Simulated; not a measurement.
A surface is cut from this relaxed crystal of SrAgAs:

```
CELL_PARAMETERS angstrom
4.56745 0.00000 0.00000
-2.28373 3.95553 0.00000
0.00000 0.00000 8.46405
ATOMIC_POSITIONS crystal
Sr 0.00000 0.00000 0.00000
Sr 0.00000 0.00000 0.50000
Ag 0.33333 0.66667 0.75000
Ag 0.66667 0.33333 0.25000
As 0.33333 0.66667 0.25000
As 0.66667 0.33333 0.75000
```

Miller indices refer to the conventional cell of P6_3/mmc (No. 194), a = 4.567 Å, b = 4.567 Å, c = 8.464 Å, α = 90.00°, β = 90.00°, γ = 120.00°.

The (001) slab of 8 planes, 14.8 Å thick with 15 Å of vacuum as cut; outer planes Sr (top) and AgAs (bottom).

Level of theory: DFT PBE, scalar-relativistic, plane waves, PAW. Cutoff 420 eV; k points 9×9×1 on the computed 12-atom cell (Γ-centred); Gaussian smearing, width 0.10 eV; no spin polarisation. The cell repeats along c with a dipole correction in the vacuum.

With the atoms at the bulk's places:

For the slab as cut, the surface energy (mean of both faces) is 1.18 J/m². The work function is 3.31 eV (top), 5.51 eV (bottom) and the dipole of the slab along +c, per cell is 0.22 e·Å.

(1) What changes when all atoms relax within this surface cell and its symmetry?

In some of the runs charge leaks into the vacuum, so their work functions can be off.

## Answers

(1) The energy falls by 0.120 J/m² a face, and the largest move is 0.34 Å.

```
Surface energy (mean of both faces)   : 1.06 J/m²
Work function                         : 3.13 eV (top), 5.26 eV (bottom)
Dipole of the slab along +c, per cell : 0.21 e·Å
```

```tsv
plane (bottom to top)	atoms	spacing to next, bulk (Å)	relaxed (Å)	change (%)	rumpling (Å)
1	AgAs	2.116	1.953	-7.7	0.401
2	Sr	2.116	2.200	+4.0	0.000
3	AgAs	2.116	1.971	-6.8	0.423
4	Sr	2.116	2.223	+5.0	0.000
5	AgAs	2.116	1.949	-7.9	0.357
6	Sr	2.116	2.260	+6.8	0.000
7	AgAs	2.116	1.919	-9.3	0.355
8	Sr				0.000
```

Wall times, where recorded: PBE single point (2 runs, 6 to 12 atoms), 14 to 86 s each; PBE cell relaxation (6 atoms), 75 s; PBE relaxation (12 atoms), 8.5 min. They ran on one thread (processor not recorded). This isn't a like-for-like benchmark. The program was a development build.
